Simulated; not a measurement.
Crystal: BiSe.

```
Bi Se
1.0
     0.00000    2.99500    2.99500
     2.99500    0.00000    2.99500
     2.99500    2.99500    0.00000
Bi Se
1 1
Cartesian
  0.0000 0.0000 0.0000
  2.9950 2.9950 2.9950
```

Measurements of this composition are mostly on another form, of space group No. 164.

Base run:

```yaml
Program: an electronic-structure code
Functional: RPBE
Potentials_or_basis: all-electron LAPW, scalar-relativistic
Cutoff: 198 eV (chosen from the basis error)
Basis_error_allowed: 0.001 eV/atom
k_mesh: 8 × 8 × 8
Occupations: gaussian, width 0.02 eV
Spin: no spin polarisation
```

Its results: band gap on the k mesh none (metal or under the smearing width); pressure 7.6 GPa.

Question: The run is repeated on the same cell with these changes: functional from RPBE to PBE. What comes out?

Answer: Band gap on the k mesh none (metal or under the smearing width); pressure 6.0 GPa.

PBE binds more tightly than RPBE, so the same cell stands under less pressure.

Caveats: spin-orbit coupling is left out, which moves the levels of the heavy elements.

Wall times with 2 atoms in the input: PBE single point, 11 s; RPBE single point, 11 s. They ran on one thread of Intel Xeon Platinum 8375C (Ice Lake). Each time covers all that its run computed. The hosts were shared, and the program was a development build.
